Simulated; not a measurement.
## ZrO2: the effect of functional

The system is ZrO2.

```
Zr O
1.0
     5.26000    0.00000    0.00000
     0.00000    5.06800    0.00000
     0.00000    0.00000    5.07700
Zr O
4 8
Direct
  0.53000 0.73300 0.25000
  0.47000 0.26700 0.75000
  0.03000 0.26700 0.25000
  0.97000 0.73300 0.75000
  0.72900 0.46300 0.50000
  0.27100 0.53700 0.00000
  0.22900 0.53700 0.50000
  0.77100 0.46300 0.00000
  0.86100 0.93200 0.39400
  0.13900 0.06800 0.89400
  0.36100 0.06800 0.39400
  0.63900 0.93200 0.89400
```

Measurements of this composition are mostly on another form, of space group No. 14.

Alike in all runs:

* Program: an electronic-structure code
* Task: band structure
* Potentials or basis: all-electron LAPW, scalar-relativistic
* Cutoff: 334 eV (chosen from the basis error)
* Basis error allowed: 0.002 eV/atom
* k mesh: 5 × 5 × 5
* Occupations: fermi-dirac, width 0.05 eV
* Spin: no spin polarisation

Problem. One run gave: gap on the mesh 3.78 eV; pressure -6.3 GPa; largest force 0.21 eV/Å. Which functional did it use?
A. PBE
B. PBEsol
C. LDA
D. r2SCAN

Solution. C.

```tsv
functional	gap on the mesh (eV)	pressure (GPa)	largest force (eV/Å)
PBE	3.89	6.2	0.24
LDA	3.78	-6.3	0.21
PBEsol	3.82	-1.0	0.22
r2SCAN	4.39	2.4	0.23
```

Wall times with 12 atoms in the input: LDA band structure, 67 s; PBE band structure, 70 s; PBEsol band structure, 71 s; r2SCAN band structure, 74 s. They ran on 8 threads of Intel Xeon at 2.7 GHz. Each time covers all that its run computed. The hosts were shared, and the program was a development build.
